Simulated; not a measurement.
# CuSe2: gradients and densities at the nuclei, part 2 of 2

What field gradients would nuclear probes meet in CuSe2? The gradients are computed first, then checked by further runs. The cell is a computed entry of the Materials Project. Planned: a single point, then r2SCAN.

DFT, PBE, plane-wave PAW, default files, scalar-relativistic, as far as a step names no other. Earlier steps stand in the parts before.

## Step 3: Functional r2SCAN

input.yaml reads:

```yaml
crystal:
  lattice:
    - [6.1343199168, 0.0, 0.0]
    - [0.0, 6.1343199168, 0.0]
    - [0.0, 0.0, 6.1343199168]
  atoms:
    - { symbol: Cu, position: [0.0, 0.0, 0.0] }
    - { symbol: Cu, position: [0.5, 0.0, 0.5] }
    - { symbol: Cu, position: [0.5, 0.5, 0.0] }
    - { symbol: Cu, position: [0.0, 0.5, 0.5] }
    - { symbol: Se, position: [0.39030787, 0.39030787, 0.39030787] }
    - { symbol: Se, position: [0.10969213, 0.60969213, 0.89030787] }
    - { symbol: Se, position: [0.89030787, 0.10969213, 0.60969213] }
    - { symbol: Se, position: [0.60969213, 0.89030787, 0.10969213] }
    - { symbol: Se, position: [0.60969213, 0.60969213, 0.60969213] }
    - { symbol: Se, position: [0.89030787, 0.39030787, 0.10969213] }
    - { symbol: Se, position: [0.10969213, 0.89030787, 0.39030787] }
    - { symbol: Se, position: [0.39030787, 0.10969213, 0.89030787] }
kpoints:
  mp_grid: { grid: [6, 6, 6] }
scf:
  occupations: { method: fermi_dirac, width: 0.05 }
hamiltonian:
  xc: r2scan
  pseudopotentials: { kind: paw }
output:
  forces: true
  stress: true
  populations: true
  efg: { quadrupole_moments_barn: { Cu: -0.22 }, contact_densities: true }
  write_density: true
  write_potential: true
  elf: true
  volumetric_format: npy
```

Command:

```
$ dft run input.yaml --threads 1 --pin off --max-ram 2560MiB --backend cpu --events-out ev --progress --plain --runs-dir out
```

The log of the run:

```text
Warning: RAYON_NUM_THREADS=1 ignored (pool sized by the plan → 1); use --threads N
Engine: dft, aarch64-unknown-linux-gnu
Pseudopotentials: kind: paw
Pseudopotential: Cu, paw, valence charge 19, recommended cutoff 500 eV (meta_gga), Cu.paw
Pseudopotential: Se, paw, valence charge 16, recommended cutoff 500 eV (meta_gga), Se.paw
Functional definition: r2SCAN
  parameter k0 = 0.174
  parameter k1 = 0.065
  parameter a1 = 4.9479
  exchange = r2scan_x(k0 = k0, k1 = k1, a1 = a1)
  correlation = r2scan_c
Crystal: 12 atoms, lattice volume = 230.834 Å³
Basis set: ecut = 500 eV, 5887 PW (Γ), exchange–correlation on 180×180×180 points (64 copies of the dense FFT grid, shifted against one another)
Bands: 123, of which v1, the nominal top of the filled ones, is band 102 counted from 1 (101 counted from 0)
Symmetry: 24 space group operations
Space group: Pa-3 (ITA 205), of the structure as read, at distance tolerance 6.1e-5 Å
k-points: 24 of 216
Non-local potential: Cu, projectors of the file, l = 0: 3, l = 1: 2, l = 2: 3, l = 3: 1
Non-local potential: Se, projectors of the file, l = 0: 2, l = 1: 2, l = 2: 3, l = 3: 1
PAW form: soft (Blöchl's): semilocal exchange-correlation on the pseudo side does not see the compensation charge
PAW frozen core: Cu, regenerated for the run's functional (the file was generated under x = pbe(κ = 0.804, μ = 0.2195149727645171), c = pbe(β = 0.06672455060314922))
PAW frozen core: Se, regenerated for the run's functional (the file was generated under x = pbe(κ = 0.804, μ = 0.2195149727645171), c = pbe(β = 0.06672455060314922))
PAW one-centre angular grid: Cu, 590 points (default); XC on 160 Gauss nodes
PAW one-centre angular grid: Se, 590 points (default); XC on 160 Gauss nodes
Initial density: superposition of atomic densities (neutral atoms: chi_scale 0, normalization atom), corrected by the library's trained network
Initial wavefunctions: pseudopotential atomic-orbital guess
Functional: x = r2scan, c = r2scan; τ floored in thin density (d = 2e-4 eV/Å³)
SCF iter   1: F=—  HF=-70351.550923 eV  |F-HF|=—  |Δ(HF+E_count)|=         —  Δρ=2.12e-2  dr2=6.07e-1  dr2_τ=1.94e-2  ethr=1.77e-3  ⟨swp⟩=5.2  Hψ=9871  notcnv=0  defer=138
preconditioner: auto → LDOS  [metal: Δε(μ)=0.021 eV  Ē_g=10.466 eV  σ=0.050 eV  W_gap=0.11  n_scr=80 (ndim 8)  ℏωp=23.4 eV  f_vac=0.011  D(μ)=8.28/eV (n_scr^D=80)  β→1.0]
SCF iter   2: F=—  HF=-70351.555240 eV  |F-HF|=—  |Δ(HF+E_count)|=   4.32e-3  Δρ=4.28e-3  dr2=7.39e-2  dr2_τ=2.25e-3  ethr=2.98e-4  ⟨swp⟩=2.0  Hψ=5774  notcnv=0  defer=353
SCF iter   3: F=—  HF=-70351.573781 eV  |F-HF|=—  |Δ(HF+E_count)|=   1.85e-2  Δρ=1.31e-2  dr2=2.70e-1  dr2_τ=1.45e-3  ethr=3.62e-5  ⟨swp⟩=2.0  Hψ=5198  notcnv=0  defer=353  recentre
SCF iter   4: F=—  HF=-70351.526572 eV  |F-HF|=—  |Δ(HF+E_count)|=   4.72e-2  Δρ=4.39e-3  dr2=4.07e-2  dr2_τ=3.95e-4  ethr=3.62e-5  ⟨swp⟩=2.0  Hψ=5101  notcnv=0  defer=353
SCF iter   5: F=—  HF=-70351.522151 eV  |F-HF|=—  |Δ(HF+E_count)|=   4.42e-3  Δρ=1.72e-3  dr2=5.89e-3  dr2_τ=4.37e-5  ethr=1.99e-5  ⟨swp⟩=1.0  Hψ=3408  notcnv=0  defer=353
SCF iter   6: F=—  HF=-70351.520984 eV  |F-HF|=—  |Δ(HF+E_count)|=   1.17e-3  Δρ=1.73e-4  dr2=6.27e-5  dr2_τ=1.80e-6  ethr=2.89e-6  ⟨swp⟩=2.8  Hψ=4500  notcnv=0  defer=353
SCF iter   7: F=—  HF=-70351.520944 eV  |F-HF|=—  |Δ(HF+E_count)|=   4.03e-5  Δρ=5.22e-5  dr2=4.67e-6  dr2_τ=5.72e-8  ethr=3.07e-8  ⟨swp⟩=2.0  Hψ=3853  notcnv=0  defer=353
SCF iter   8: F=—  HF=-70351.520945 eV  |F-HF|=—  |Δ(HF+E_count)|=   8.93e-7  Δρ=9.46e-6  dr2=1.89e-7  dr2_τ=8.50e-9  ethr=2.29e-9  ⟨swp⟩=2.0  Hψ=3713  notcnv=0  defer=353
SCF iter   9: F=-70351.520945 eV  HF=-70351.520945 eV  |F-HF|=6.97e-9  |Δ(HF+E_count)|=   1.44e-7  Δρ=3.46e-6  dr2=1.97e-8  dr2_τ=3.31e-10  ethr=4.90e-11  ⟨swp⟩=12.0  Hψ=20707  notcnv=0
SCF 1 converged in 9 iterations: F = -70351.520945 eV  dr2 = 1.97e-8
SCF converged after 9 iterations
Free energy (F): -70351.520945 eV
Harris-Foulkes:  -70351.520945 eV  (|F-HF|=6.97e-9)
Internal energy: -70351.456086 eV  (E = F + TS)
E sigma→0 (E₀):  -70351.488516 eV
Entropy (-TS):   -0.064859 eV (-5.405 meV/atom)
Fermi energy:    10.765700 eV
--- Per-component energies (eV) ---
  E_band       = -4859.387156
  E_kinetic    = 2140.558436
  E_local      = -37612.854040  (includes V_loc(G=0)·N_el)
  E_nonlocal   = -3148.212647
  E_hartree    = 17687.320622
  E_xc         = -1114.765862
  E_vxc        = -1333.163739  (∫ρ·V_xc dr)
  E_paw        = -22137.627380  (= ΣΔE_a)
  E_vpaw       = -355.645290  (= ΣTr[D̂ρ^β])
  E_aug_tail   = -0.001066  (compensation charges beyond the density's cutoff)
  E_vtau       = 75.305653  (kinetic-family band-sum trace: ∫τ·v_τ [+ j·A + Jᵃ·Aᵃ] dr)
  E_ewald      = -26150.551554
  E_core_change = -15.322594  (= ΣΔE_core)
  E_smearing   = -0.064859  (= −TS)
  E_closure    = 0.000000  (closes the sum)
  Σ components = -70351.520945   (vs F -70351.520945, Δ=0.00e0)
--- Forces (eV/Å), atoms counted from 1 ---
  atom   1  Cu     0.00000000    -0.00000000    -0.00000000
  atom   2  Cu     0.00000000    -0.00000000     0.00000000
  atom   3  Cu     0.00000000    -0.00000000     0.00000000
  atom   4  Cu     0.00000000     0.00000000     0.00000000
  atom   5  Se    -0.03833373    -0.03833373    -0.03833373
  atom   6  Se     0.03833373     0.03833373    -0.03833373
  atom   7  Se    -0.03833373     0.03833373     0.03833373
  atom   8  Se     0.03833373    -0.03833373     0.03833373
  atom   9  Se     0.03833373     0.03833373     0.03833373
  atom  10  Se    -0.03833373    -0.03833373     0.03833373
  atom  11  Se     0.03833373    -0.03833373    -0.03833373
  atom  12  Se    -0.03833373     0.03833373    -0.03833373
  max |Σ_I F_I| component: 1.39e-17 eV/Å
--- Stress (GPa, compression-positive) ---
        0.011075       0.000000       0.000000
        0.000000       0.011075       0.000000
        0.000000       0.000000       0.011075
  P = ⅓ Tr σ = 0.0111 GPa (0.111 kbar)
--- PAW observables at the nuclei: V_zz in 10²¹ V/m², potentials from the cell's mean, atoms counted from 1 ---
  atom   1  Cu V_zz =    +0.567837   η = 0.0000   by run symmetry: allowed   C_q = -3.0207 MHz
            electrostatic potential = -3757.241806 V   contact ρ = 147409.401142 e/Å³
  atom   2  Cu V_zz =    +0.567837   η = 0.0000   by run symmetry: allowed   C_q = -3.0207 MHz
            electrostatic potential = -3757.241806 V   contact ρ = 147409.401142 e/Å³
  atom   3  Cu V_zz =    +0.567837   η = 0.0000   by run symmetry: allowed   C_q = -3.0207 MHz
            electrostatic potential = -3757.241806 V   contact ρ = 147409.401142 e/Å³
  atom   4  Cu V_zz =    +0.567837   η = 0.0000   by run symmetry: allowed   C_q = -3.0207 MHz
            electrostatic potential = -3757.241806 V   contact ρ = 147409.401142 e/Å³
  atom   5  Se V_zz =   +37.593055   η = 0.0000   by run symmetry: allowed
            electrostatic potential = -4711.881648 V   contact ρ = 262670.705883 e/Å³
  atom   6  Se V_zz =   +37.593055   η = 0.0000   by run symmetry: allowed
            electrostatic potential = -4711.881648 V   contact ρ = 262670.705883 e/Å³
  atom   7  Se V_zz =   +37.593055   η = 0.0000   by run symmetry: allowed
            electrostatic potential = -4711.881648 V   contact ρ = 262670.705883 e/Å³
  atom   8  Se V_zz =   +37.593055   η = 0.0000   by run symmetry: allowed
            electrostatic potential = -4711.881648 V   contact ρ = 262670.705883 e/Å³
  atom   9  Se V_zz =   +37.593055   η = 0.0000   by run symmetry: allowed
            electrostatic potential = -4711.881648 V   contact ρ = 262670.705883 e/Å³
  atom  10  Se V_zz =   +37.593055   η = 0.0000   by run symmetry: allowed
            electrostatic potential = -4711.881648 V   contact ρ = 262670.705883 e/Å³
  atom  11  Se V_zz =   +37.593055   η = 0.0000   by run symmetry: allowed
            electrostatic potential = -4711.881648 V   contact ρ = 262670.705883 e/Å³
  atom  12  Se V_zz =   +37.593055   η = 0.0000   by run symmetry: allowed
            electrostatic potential = -4711.881648 V   contact ρ = 262670.705883 e/Å³
--- Band table (eV; the first three rows and the last of 24) ---
  k-point 0: bands = ["-105.5043", "-105.5043", "-105.5043", "-105.5043", "-61.3425", "-61.3425", "-61.3425", "-61.3425", "-61.3425", "-61.3425", "-61.3425", "-61.3425", "-61.3381", "-61.3381", "-61.3381", "-61.3381", "-38.5153", "-38.5153", "-38.5153", "-38.5148", "-38.4220", "-38.4220", "-38.4220", "-38.4214", "-38.4214", "-38.4210", "-38.4210", "-38.4210", "-38.4145", "-38.4136", "-38.4136", "-38.4136", "-38.3897", "-38.3897", "-38.3897", "-38.3897", "-38.3897", "-38.3895", "-38.3895", "-38.3895", "-38.2598", "-38.2598", "-38.2598", "-38.2594", "-38.2594", "-38.2594", "-38.2589", "-38.2589", "-38.2565", "-38.2565", "-38.2565", "-38.2561", "-38.2561", "-38.2559", "-38.2559", "-38.2559", "-5.5953", "-4.3503", "-4.3503", "-4.3503", "-1.8308", "-1.8308", "-1.8308", "-1.1177", "5.1285", "5.1285", "5.1285", "5.4886", "5.4886", "5.4886", "5.8498", "5.9485", "5.9485", "5.9485", "6.2607", "6.2607", "6.9977", "6.9977", "6.9977", "7.1345", "7.1345", "8.0087", "8.0087", "8.0087", "8.0098", "8.0098", "8.0098", "8.1283", "8.1283", "8.1516", "8.1516", "8.1516", "8.1918", "8.1918", "8.1918", "8.2008", "9.0764", "9.0764", "9.0764", "11.2313", "11.2313", "11.2313", "11.9227", "11.9227", "12.1266", "13.6648", "13.6648", "13.6648", "14.6794", "16.9902", "16.9902", "16.9902", "17.2917", "17.2917", "17.2917", "18.6944", "18.6944", "18.6944", "18.7457", "18.7457", "18.7457", "18.8518", "18.9505"]
  k-point 1: bands = ["-105.5043", "-105.5043", "-105.5043", "-105.5043", "-61.3425", "-61.3425", "-61.3425", "-61.3425", "-61.3425", "-61.3425", "-61.3425", "-61.3425", "-61.3381", "-61.3381", "-61.3381", "-61.3381", "-38.5153", "-38.5153", "-38.5153", "-38.5148", "-38.4220", "-38.4220", "-38.4220", "-38.4214", "-38.4214", "-38.4211", "-38.4211", "-38.4211", "-38.4144", "-38.4137", "-38.4136", "-38.4136", "-38.3897", "-38.3897", "-38.3897", "-38.3897", "-38.3897", "-38.3895", "-38.3895", "-38.3895", "-38.2598", "-38.2598", "-38.2598", "-38.2594", "-38.2594", "-38.2594", "-38.2589", "-38.2589", "-38.2565", "-38.2565", "-38.2565", "-38.2562", "-38.2561", "-38.2559", "-38.2559", "-38.2559", "-5.5289", "-4.4594", "-4.3421", "-4.3417", "-1.8166", "-1.8082", "-1.8002", "-1.1867", "4.8422", "4.9237", "5.0160", "5.2946", "5.3452", "5.5282", "5.7936", "5.9165", "6.2570", "6.2941", "6.3818", "6.8199", "6.9289", "7.0034", "7.0370", "7.1543", "7.1859", "7.7094", "7.7207", "8.0516", "8.0941", "8.1024", "8.1272", "8.1483", "8.1495", "8.1505", "8.1666", "8.1884", "8.2142", "8.2424", "8.3440", "8.3890", "9.1046", "9.1465", "9.1726", "11.0405", "11.1629", "11.3030", "11.3910", "11.8872", "12.3902", "13.2276", "13.5126", "13.5592", "15.0057", "16.5163", "16.6124", "17.1252", "17.2243", "17.2555", "17.6558", "17.7010", "17.9892", "18.4484", "18.6649", "19.0300", "19.0401", "19.0810", "19.1987"]
  k-point 2: bands = ["-105.5043", "-105.5043", "-105.5043", "-105.5043", "-61.3425", "-61.3425", "-61.3425", "-61.3425", "-61.3425", "-61.3425", "-61.3425", "-61.3425", "-61.3381", "-61.3381", "-61.3381", "-61.3381", "-38.5153", "-38.5153", "-38.5152", "-38.5149", "-38.4219", "-38.4218", "-38.4218", "-38.4216", "-38.4213", "-38.4212", "-38.4212", "-38.4211", "-38.4143", "-38.4138", "-38.4136", "-38.4136", "-38.3897", "-38.3897", "-38.3897", "-38.3897", "-38.3897", "-38.3895", "-38.3895", "-38.3895", "-38.2598", "-38.2597", "-38.2596", "-38.2595", "-38.2595", "-38.2593", "-38.2591", "-38.2590", "-38.2565", "-38.2564", "-38.2564", "-38.2563", "-38.2561", "-38.2560", "-38.2560", "-38.2559", "-5.3385", "-4.7304", "-4.3253", "-4.3245", "-1.7846", "-1.7708", "-1.7063", "-1.3566", "4.6079", "4.6120", "4.7261", "4.9134", "5.3369", "5.3411", "6.1075", "6.3853", "6.4089", "6.5025", "6.7055", "6.8701", "6.9630", "7.0634", "7.2136", "7.3817", "7.4360", "7.4759", "7.7332", "7.9645", "8.0929", "8.0938", "8.1159", "8.1461", "8.1508", "8.1818", "8.2024", "8.2745", "8.3163", "8.3346", "8.4256", "8.6599", "9.2511", "9.4558", "9.5242", "10.3909", "10.7566", "10.8572", "11.4650", "11.7694", "12.6934", "12.8604", "13.1709", "13.2763", "15.4498", "15.5844", "15.8468", "16.7811", "16.8699", "16.9048", "17.5052", "18.1126", "18.3118", "18.4424", "19.1406", "19.2963", "19.3454", "19.3609", "19.5361"]
  k-point 23: bands = ["-105.5043", "-105.5043", "-105.5043", "-105.5043", "-61.3425", "-61.3425", "-61.3425", "-61.3425", "-61.3425", "-61.3425", "-61.3425", "-61.3425", "-61.3381", "-61.3381", "-61.3381", "-61.3381", "-38.5152", "-38.5152", "-38.5152", "-38.5152", "-38.4220", "-38.4220", "-38.4220", "-38.4220", "-38.4210", "-38.4210", "-38.4210", "-38.4210", "-38.4138", "-38.4138", "-38.4138", "-38.4138", "-38.3897", "-38.3897", "-38.3897", "-38.3897", "-38.3895", "-38.3895", "-38.3895", "-38.3895", "-38.2595", "-38.2595", "-38.2595", "-38.2595", "-38.2592", "-38.2592", "-38.2592", "-38.2592", "-38.2566", "-38.2566", "-38.2566", "-38.2566", "-38.2560", "-38.2560", "-38.2560", "-38.2560", "-4.6149", "-4.6149", "-4.6149", "-4.6149", "-1.9059", "-1.9059", "-1.9059", "-1.9059", "4.8249", "4.8249", "4.8249", "4.8249", "5.7404", "5.7404", "5.7404", "5.7404", "6.5399", "6.5399", "6.5399", "6.5399", "8.0207", "8.0207", "8.0207", "8.0207", "8.0267", "8.0267", "8.0267", "8.0267", "8.1380", "8.1380", "8.1380", "8.1380", "8.5724", "8.5724", "8.5724", "8.5724", "8.7293", "8.7293", "8.7293", "8.7293", "8.8596", "8.8596", "8.8596", "8.8596", "10.2301", "10.2301", "10.2301", "10.2301", "13.1020", "13.1020", "13.1020", "13.1020", "15.4601", "15.4601", "15.4601", "15.4601", "16.7469", "16.7469", "16.7469", "16.7469", "18.5341", "18.5341", "18.5341", "18.5341", "18.9737", "18.9737", "18.9737"]
--- Löwdin populations: 12 sites ---
  site symbol       q [e]
     0     Cu     18.2993
     1     Cu     18.2993
     2     Cu     18.2993
     3     Cu     18.2993
     4     Se     16.2494
     5     Se     16.2494
     6     Se     16.2494
     7     Se     16.2494
     8     Se     16.2494
     9     Se     16.2494
    10     Se     16.2494
    11     Se     16.2494
  spilling = 0.003958 (of n_electrons = 204.000000)
```

Run time: 1.7 min. Hardware: 1 thread of Arm Neoverse V2, shared host; peak memory 1.2 GiB.

At the end: no gap over 0.1 eV on the mesh, largest force 0.066 eV/Å, pressure 0.0 GPa.

What changed since step 2 (V_zz in 10²¹ V/m²):

```csv
site,atoms,"V_zz, PBE","V_zz, r2SCAN","η, PBE","η, r2SCAN"
Cu,"1, 2, 3, …",0.40,0.57,0.00,0.00
Se,"5, 6, 7, …",34.5,37.6,0.00,0.00
```

The sizes of the gradients above 0.15 moved by 42 % at Cu (0.40 to 0.57). The cutoff follows the datasets, from 420 to 500 eV.

Density in a lattice plane of the grid's cell (edges 6.13 and 6.13 Å, at 0.000 of the third edge), which holds Cu.

Values in e/Å³, 12 rows by 12 columns:
```
 9.44  2.07  0.29  0.46  1.09  1.45  0.66  0.32  0.18  0.12  0.21  2.07
 0.37  0.21  0.16  0.37  0.88  1.10  0.52  0.17  0.07  0.08  0.16  0.29
 0.29  0.12  0.08  0.16  0.37  0.47  0.28  0.12  0.08  0.16  0.37  0.46
 0.50  0.18  0.07  0.08  0.16  0.30  0.37  0.22  0.16  0.37  0.88  1.09
 0.66  0.32  0.17  0.12  0.21  1.78  7.48  1.79  0.30  0.47  1.10  1.45
 0.67  0.66  0.52  0.28  0.37  7.48 58.03  7.48  0.37  0.28  0.52  0.66
 0.66  1.45  1.10  0.47  0.30  1.79  7.48  1.78  0.21  0.12  0.17  0.32
 0.50  1.09  0.88  0.37  0.16  0.22  0.37  0.30  0.16  0.08  0.07  0.18
 0.29  0.46  0.37  0.16  0.08  0.12  0.28  0.47  0.37  0.16  0.08  0.12
 0.37  0.29  0.16  0.08  0.07  0.17  0.52  1.10  0.88  0.37  0.16  0.21
 9.44  2.07  0.21  0.12  0.18  0.32  0.66  1.45  1.09  0.46  0.29  2.07
70.38  9.44  0.37  0.29  0.50  0.66  0.67  0.66  0.50  0.29  0.37  9.44
```
Columns run along the first of these edges and rows up along the second, over one cell in 12 and 12 even steps from the bottom left corner. Atoms in the plane (fractional): Cu at (0.00, 0.00), Cu at (0.50, 0.50).

ELF in the same plane.

Values, 12 rows by 12 columns:
```
0.37 0.21 0.20 0.76 0.77 0.66 0.66 0.49 0.34 0.22 0.13 0.21
0.15 0.13 0.25 0.74 0.81 0.77 0.68 0.34 0.06 0.09 0.27 0.21
0.60 0.21 0.09 0.46 0.75 0.78 0.60 0.20 0.09 0.46 0.75 0.77
0.69 0.34 0.06 0.09 0.27 0.22 0.15 0.13 0.26 0.74 0.81 0.77
0.66 0.49 0.34 0.21 0.13 0.20 0.34 0.20 0.21 0.77 0.77 0.66
0.72 0.66 0.68 0.60 0.15 0.34 0.90 0.34 0.15 0.60 0.68 0.66
0.66 0.66 0.77 0.77 0.21 0.20 0.34 0.20 0.13 0.21 0.34 0.49
0.69 0.77 0.81 0.74 0.26 0.13 0.15 0.22 0.27 0.09 0.06 0.34
0.60 0.77 0.75 0.46 0.09 0.20 0.60 0.78 0.75 0.46 0.09 0.21
0.15 0.21 0.27 0.09 0.06 0.34 0.68 0.77 0.81 0.74 0.25 0.13
0.37 0.21 0.13 0.22 0.34 0.49 0.66 0.66 0.77 0.76 0.20 0.21
0.93 0.37 0.15 0.60 0.69 0.66 0.72 0.66 0.69 0.60 0.15 0.37
```
Columns run along the first of these edges and rows up along the second, over one cell in 12 and 12 even steps from the bottom left corner. Atoms in the plane (fractional): Cu at (0.00, 0.00), Cu at (0.50, 0.50).

Both are smooth fields of the valence electrons: close to the nuclei they are not physical.

Maxima of ELF outside the ion cores: 0.85 on the Se–Cu line, 0.8 Å from Se; 0.85 in the shell around Se, 0.8 Å from Se; 0.72 on the Se–Se line, 1.1 Å from Se.

## Step 4: Simulated spectra, from step 2

⁶³Cu (I = 3/2, Q = -220.0 mb) at 7.05 T, Larmor frequency 79.7 MHz. Second-order quadrupolar shifts of the central transition; chemical shifts are not computed, so all sites share one zero.

```csv
site,count,C_Q (MHz),η,ν_Q (MHz),δ_QIS (ppm)
Cu,4,-2.13,0.00,1.07,-17.9
```

⁶³Cu central transition, static powder:

kHz, intensity and a bar:
```
     -5.0         23 ##
     -4.4        100 ##############################
     -3.8         52 #############
     -3.2         41 #########
     -2.6         37 #######
     -2.0         34 ######
     -1.3         32 ######
     -0.7         32 #####
     -0.1         30 #####
      0.5         26 ###
      1.1         29 #####
      1.7         37 #######
      2.3         71 ###################
      3.0         16
```

## Step 5: Outcome

What follows sums up all 2 parts.

```
                                 quantity                                                                       value
                           state (step 2)  no gap over 0.1 eV on the mesh, largest force 0.323 eV/Å, pressure 1.8 GPa
         V_zz by site, step 2 (10²¹ V/m²)                                                            Cu 0.40, Se 34.5
              largest C_Q in size, step 2                                                        2.13 MHz, ⁶³Cu at Cu
step 3 (functional r2SCAN) against step 2                                                   42 % at Cu (0.40 to 0.57)
```

What this shows: The largest gradient sits at Se (1 Se at 2.33 Å, 3 Cu at 2.58 Å). The atoms are not relaxed at this level (largest force 0.32 eV/Å). Going from PBE to r2SCAN moves the gradients by up to 42 %. At 7.05 T the ⁶³Cu line of the largest coupling listed spans about 3.1 kHz under magic-angle spinning and 7.4 kHz static, from the quadrupolar part alone (no shift anisotropy). The run finds no gap above 0.1 eV, so the gradients can move by 10 % or more with the k-mesh.
